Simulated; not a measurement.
## SrAl2Si2O8: O-17 NMR of the central transition

Cell: a Materials Project structure (computed, not necessarily an observed phase), taken as it stands.

```
Sr Al Si O
1.0
     6.61312   -6.56673    0.00000
     6.61312    6.56673    0.00000
    -1.45329    0.00000    8.31525
Sr Al Si O
4 8 8 32
Direct
  0.06430 0.56695 0.29953
  0.43305 0.93571 0.20047
  0.93571 0.43305 0.70047
  0.56695 0.06430 0.79953
  0.93976 0.79391 0.61574
  0.20609 0.06024 0.88426
  0.06024 0.20609 0.38426
  0.79391 0.93976 0.11574
  0.45054 0.70847 0.52080
  0.29153 0.54946 0.97920
  0.54946 0.29153 0.47920
  0.70847 0.45054 0.02080
  0.71805 0.56641 0.39705
  0.43359 0.28195 0.10295
  0.28195 0.43359 0.60295
  0.56641 0.71805 0.89705
  0.21499 0.94092 0.51061
  0.05908 0.78501 0.98939
  0.78501 0.05908 0.48939
  0.94092 0.21499 0.01061
  0.87107 0.62876 0.50382
  0.37124 0.12893 0.99618
  0.12893 0.37124 0.49618
  0.62876 0.87107 0.00382
  0.35551 0.85483 0.44285
  0.14517 0.64450 0.05715
  0.64450 0.14517 0.55715
  0.85483 0.35551 0.94285
  0.73508 0.98476 0.30522
  0.01524 0.26492 0.19478
  0.26492 0.01524 0.69478
  0.98476 0.73508 0.80522
  0.76995 0.51904 0.22038
  0.48096 0.23005 0.27962
  0.23005 0.48096 0.77962
  0.51904 0.76995 0.72038
  0.82260 0.94048 0.61545
  0.05952 0.17740 0.88455
  0.17740 0.05952 0.38455
  0.94048 0.82260 0.11545
  0.58483 0.67993 0.39131
  0.32007 0.41518 0.10869
  0.41518 0.32007 0.60869
  0.67993 0.58483 0.89131
  0.08561 0.82230 0.50687
  0.17770 0.91439 0.99313
  0.91439 0.17770 0.49313
  0.82230 0.08561 0.00687
  0.32253 0.56916 0.50887
  0.43084 0.67747 0.99113
  0.67747 0.43084 0.49113
  0.56916 0.32253 0.00887
```

Atom numbers follow the list; atoms alike are taken as one site, whose name carries the number of the first.

Computed with an electronic-structure code: DFT, r2SCAN, plane waves and PAW, scalar-relativistic, 500 eV cutoff, Γ-centred 3×3×3 k-points, Fermi–Dirac smearing 0.02 eV.

O-17 has I = 5/2 and Q = -25.58 mb (Pyykkö 2018); at 23.5 T its Larmor frequency is ν₀ = 135.7 MHz. Only the quadrupole interaction is simulated: positions count from each site's isotropic chemical shift, and J coupling is left out, as are shift anisotropy and dipolar coupling, which fast spinning averages.

Q: What does the O-17 spectrum (fast magic-angle spinning) show for each site?

A: 

```
site                                                           first shell  C_Q (MHz)     η  P_Q (MHz)  δ_QIS (ppm)  breadth (kHz)
 O21  1 Si at 1.66 Å, 1 Al at 1.78 Å, angle 138°; also 2 Sr at 2.63–2.66 Å      -3.37  0.63       3.59        -4.19           1.31
 O25       1 Si at 1.66 Å, 1 Al at 1.77 Å, angle 128°; also 1 Sr at 2.45 Å      -3.26  0.28       3.30        -3.55           1.10
 O29       1 Si at 1.64 Å, 1 Al at 1.76 Å, angle 144°; also 1 Sr at 2.87 Å      -3.91  0.51       4.08        -5.43           1.71
 O33       1 Si at 1.63 Å, 1 Al at 1.76 Å, angle 144°; also 1 Sr at 2.77 Å      -3.83  0.48       3.97        -5.15           1.62
 O37       1 Si at 1.63 Å, 1 Al at 1.74 Å, angle 132°; also 1 Sr at 3.14 Å      -3.79  0.47       3.93        -5.03           1.58
 O41       1 Si at 1.63 Å, 1 Al at 1.76 Å, angle 129°; also 1 Sr at 3.26 Å      -3.71  0.37       3.79        -4.69           1.47
 O45       1 Si at 1.64 Å, 1 Al at 1.77 Å, angle 138°; also 1 Sr at 2.77 Å      -3.79  0.56       3.98        -5.17           1.63
 O49       1 Si at 1.64 Å, 1 Al at 1.75 Å, angle 141°; also 1 Sr at 2.80 Å      -3.79  0.50       3.94        -5.07           1.60
```

δ_QIS = −(ν_Q²/30ν₀²)[I(I+1) − 3/4](1 + η²/3) × 10⁶ ppm with ν_Q = 3|C_Q|/[2I(2I−1)]; it falls as 1/B₀² in ppm, and the breadth as 1/B₀ in kHz.

At O29, O41, O45 and O49 V_zz runs parallel to the line that joins its two neighbours (within 11°) in each case. At O21 and O33 V_zz points along the shorter of its two bonds, to Si (within 8°) in each case.

At this cell the principal stresses reach 5 GPa in size with r2SCAN, which can matter for small gradients. The largest force is 0.5 eV/Å, so the atoms aren't at the calculated equilibrium and relaxing them would move these values.

Cost: the run behind this (52 atoms in its input) took 7.2 min on one thread of Arm Neoverse V1, with a peak memory of 2.5 GiB. Launch command: `dft run input.yaml --threads 1 --pin off --max-ram 3072MiB --backend cpu --events-out ev --progress --plain --runs-dir out`. The host was shared, so the time is rough. The program was a development build.
